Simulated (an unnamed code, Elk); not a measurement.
Do Elk and the unnamed code agree on MgTe (F-43m)?

```
Mg Te
1.0
     0.00000    3.23200    3.23200
     3.23200    0.00000    3.23200
     3.23200    3.23200    0.00000
Mg Te
1 1
Direct
  0.00000 0.00000 0.00000
  0.25000 0.25000 0.25000
```

Cell and positions are as listed in the database, not relaxed. Both programs use LDA, scalar-relativistic bands, a 6×6×6 mesh for the density and a 12×12×12 mesh for the levels. Elk 11.2.3 with local patches: APW+lo, RKmax 7.5, extra and conduction local orbitals on the fine mesh. The unnamed code: LAPW with a basis error target of 1 meV/atom.

Task: Elk gives a gap of 2.183 eV and a least direct gap of 2.183 eV on the mesh. What does the unnamed code give?

Result: 2.183 and 2.183 eV: differences of 0 and 0 meV.

Task: How do the interband spectra along x compare, as means of ε₂ over windows of 3 eV (independent particles; Gaussian lines of σ = 0.15 eV in the unnamed code, Lorentzian lines of half width 0.14 eV in Elk)?

Result: 

| window (eV) | Elk | unnamed code | unnamed code/Elk |
| --- | --- | --- | --- |
| 3 to 6 | 8.60 | 9.13 | 1.06 |
| 6 to 9 | 3.73 | 3.74 | 1.00 |
| 9 to 12 | 0.74 | 0.67 | 0.91 |
| 12 to 15 | 0.41 | 0.40 | 0.96 |
| 15 to 18 | 0.23 | 0.22 | 0.94 |
| 18 to 21 | 0.12 | 0.12 | 0.94 |
| 21 to 24 | 0.06 | 0.05 | – |
| 24 to 27 | 0.04 | 0.03 | – |

Lorentzian tails move some weight between windows, most of all next to a gap or a strong peak.

Task: How do the band masses at Γ compare (mₑ, negative for holes; Cartesian directions; Elk from fits to levels on short lines; the unnamed code from band slopes)?

Result: 

```csv
side,direction,branch from the edge,Elk,unnamed code
valence,100,3,-0.182,-0.182
valence,100,2,-0.888,-0.888
valence,100,1,-0.888,-0.888
conduction,100,1,0.157,0.157
valence,110,3,-0.154,-0.154
valence,110,2,-0.888,-0.887
valence,110,1,-8.25,-8.29
conduction,110,1,0.157,0.157
valence,111,3,-0.146,-0.146
valence,111,2,-2.19,-2.19
valence,111,1,-2.19,-2.19
conduction,111,1,0.157,0.157
```

Keep in mind: no spin-orbit coupling on heavy atoms; semilocal gaps are low, and what follows the gap (onsets, screening, light masses) shifts with it; this zinc-blende form is metastable at ambient conditions; without spin-orbit coupling, bands that meet at the valence top are not the light and heavy holes of experiment.

Time and hardware: inputs of 2 atoms; wall time on one thread of Arm Neoverse V1 or Intel Xeon Platinum 8375C (Ice Lake): LDA band structure in the unnamed code, 74 s. Each time covers all that its run computed. The hosts were shared, so the times are rough. The unnamed code was a development build.
